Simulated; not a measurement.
Space group Pm-3m (No. 221). a = 3.894 Å, b = 3.894 Å, c = 3.894 Å, α = 90.00°, β = 90.00°, γ = 90.00°
| atom | site | symmetry | x | y | z |
| --- | --- | --- | --- | --- | --- |
| Ca | 1b | m-3m | 0.5000 | 0.5000 | 0.5000 |
| Ti | 1a | m-3m | 0.0000 | 0.0000 | 0.0000 |
| O | 3d | 4/mm.m | 0.0000 | 0.0000 | 0.5000 |

Equation of state of this CaTiO3 structure (not necessarily the ground state), with shape and atoms relaxed at each volume where symmetry leaves them free. Theory: DFT PBE+U, scalar-relativistic, plane waves, PAW.

Settings: cutoff 420 eV, Γ-centred mesh 8×8×8 on the computed 5-atom cell, Gaussian smearing of 0.02 eV; U_eff Ti 4.00 eV on the d shells (Löwdin-orthogonalised atomic orbitals); no spin polarisation.

| V (Å³/atom) | E − E(largest V) (meV/atom) | P (GPa) | gap on mesh (eV) |
| --- | --- | --- | --- |
| 10.388 | 61.28 | 29.14 | 2.63 |
| 10.743 | 7.24 | 20.03 | 2.57 |
| 11.097 | -28.21 | 12.27 | 2.50 |
| 11.451 | -47.91 | 5.66 | 2.43 |
| 11.805 | -54.03 | 0.02 | 2.36 |
| 12.159 | -48.58 | -4.81 | 2.30 |
| 12.513 | -33.23 | -8.92 | 2.23 |
| 12.985 | 0.00 | -13.49 | 2.14 |

Problem. Fit a third-order Birch–Murnaghan equation to E(V).

Solution. V0 = 11.81 Å³/atom, B0 = 174 GPa, B0' = 4.2.

Symmetry holds off the tilts and polar distortions that many cubic perovskites undergo.

Cost: 8 runs of about 3.9 core-minutes in all, on Arm Neoverse V1 (shared hosts).